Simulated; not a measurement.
A 5-atom cell of Li2HfN2 (P-3m1) from a materials database, relaxed with r2SCAN: space group P-3m1 (No. 164), trigonal; conventional cell a = 3.244 Å, c = 5.423 Å, 9.88 Å³ an atom. Li has 4 N at 2.07–2.14 Å; Hf has 6 N at 2.23 Å; N has 4 Li at 2.07–2.14 Å and 3 Hf at 2.23 Å. The primitive cell holds 5 atoms in 49.42 Å³. No spin polarisation and no zero-point or thermal motion.

Computed values: PBE gives a gap of 1.87 eV and PBE0 (25 % exact exchange) 3.64 eV; one over PBE's mean ε∞ is 0.141. HSE06 (6×6×4) gives a least gap of 2.93 eV and a least direct gap of 3.86 eV.

**Question.** What is the density?

**Answer.** The cell holds 2 Li, 1 Hf, 2 N: M = 2×6.940 + 1×178.490 + 2×14.007 = 220.38 u in V = 49.42 Å³. ρ = 1.66054 × M/V = 1.66054 × 220.38/49.42 = 7.405 g/cm³, for the static r2SCAN lattice.

**Question.** Taking the gap as linear in the share of unscreened exchange, estimate the gap of the hybrid whose share is 1/ε∞.

**Answer.** The slope is (3.64 − 1.87)/0.25 = 7.08 eV per unit share, so E_g ≈ 1.87 + 7.08 × 0.141 = 2.87 eV. The run with that share gives 2.84 eV (6×6×4 mesh), -0.03 eV from the straight line.

**Question.** At what wavelength does absorption set in by HSE06, excitons left aside?

**Answer.** λ = 1239.84 eV nm/E: 423 nm for the least gap, where it needs phonons and is weak, and 321 nm for direct transitions.

Spin-orbit coupling is left out.

The meshes of the hybrids are coarse, so their gaps aren't converged to the digits shown.

Time and hardware: 8 timed runs behind this (inputs of 5 atoms) took 1.4 to 45 s of wall time each (median 15 s), on 4 threads of Intel Xeon 6975P-C (Granite Rapids). For example: PBE band structure, 1.4 s; PBE relaxation, 6.3 s; r2SCAN relaxation, 8.2 s; HSE06 single point, 25 s; PBE0 single point, 25 s. Each time covers all that its run computed. The hosts were shared with other jobs. The program was a development build.
